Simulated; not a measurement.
Spin-resolved density of states of CrIr₃ (Pm-3m)

The source of the geometry is a structure from the Materials Project; atoms and cell stay fixed.

Settings: PBE, 9×9×9 k mesh, Fermi–Dirac smearing of 0.05 eV. LAPW is all-electron LAPW. Site moments are integrated in spheres about the atoms.

The run was typed so:

```yaml
crystal:
  lattice:
    - [3.8141374133, 0.0, 0.0]
    - [0.0, 3.8141374133, 0.0]
    - [0.0, 0.0, 3.8141374133]
  atoms:
    - { symbol: Cr, position: [0.0, 0.0, 0.0], spin: -1.7 }
    - { symbol: Ir, position: [0.0, 0.5, 0.5], spin: 0.2 }
    - { symbol: Ir, position: [0.5, 0.5, 0.0], spin: 0.2 }
    - { symbol: Ir, position: [0.5, 0.0, 0.5], spin: 0.2 }
magnetization:
  spin_polarized: true
kpoints:
  mp_grid: { grid: [9, 9, 9] }
scf:
  occupations: { method: fermi_dirac, width: 0.05 }
  lower_state_search: "off"
hamiltonian:
  xc: pbe
  pseudopotentials: { kind: all_electron, lapw: { basis_error: 0.001 } }
output:
  forces: true
  stress: true
  eigenvalues: false
  populations: true
  dos: { projected: true, de: 0.1, e_range: [-8, 5] }
```

Command: `dft run input.yaml --threads 2 --pin off --max-ram 6144MiB --backend cpu --events-out ev --progress --plain --runs-dir out`

Problem. Give the density of states by spin, smoothed by a Gaussian of 0.15 eV.

Solution. 
```tsv
E − E_F (eV)	majority (states/eV/cell)	minority (states/eV/cell)
-7.00	0.80	0.80
-6.60	1.26	1.05
-6.20	2.69	2.76
-5.80	2.72	2.89
-5.40	2.31	2.32
-5.00	1.95	1.87
-4.60	1.86	1.84
-4.20	1.88	1.86
-3.80	2.72	2.78
-3.40	2.49	2.46
-3.00	2.32	1.73
-2.60	3.47	2.83
-2.20	2.39	2.48
-1.80	2.70	2.41
-1.40	2.67	2.75
-1.00	2.14	2.27
-0.60	2.49	1.85
-0.20	2.08	1.04
0.20	2.21	0.79
0.60	2.47	1.34
1.00	3.45	3.38
1.40	1.85	3.26
1.80	1.03	3.24
2.20	0.75	1.61
2.60	0.54	0.88
3.00	0.28	0.66
3.40	0.41	0.55
3.80	0.61	0.54
4.20	0.59	0.60
```
Site moments (μB): Cr1 -1.74, Ir2 0.19, Ir3 0.19, Ir4 0.19. Cell moment -1.16 μB.

Löwdin populations of d and f shells (filled inner shells left out):

| shell | up | down |
| --- | --- | --- |
| Cr1 3d | 1.67 | 3.45 |
| Ir2 5d | 4.01 | 3.83 |
| Ir3 5d | 4.01 | 3.83 |
| Ir4 5d | 4.01 | 3.83 |

The runs typed with the search for lower states off end where their start leads. Spin–orbit coupling is left out although heavy atoms are present. These are results for the start and cell typed. The real compound can order otherwise, in a larger cell, or not at all, since semilocal functionals without spin fluctuations often overstate magnetism; near a collapse of the moment, mesh and smearing move it by tens of per cent.

The run behind this (4 atoms in its input) took 2.6 min of wall time on 2 threads of Arm Neoverse V1, with a peak memory of 1.1 GiB. The host was shared with other jobs. The program was a development build.
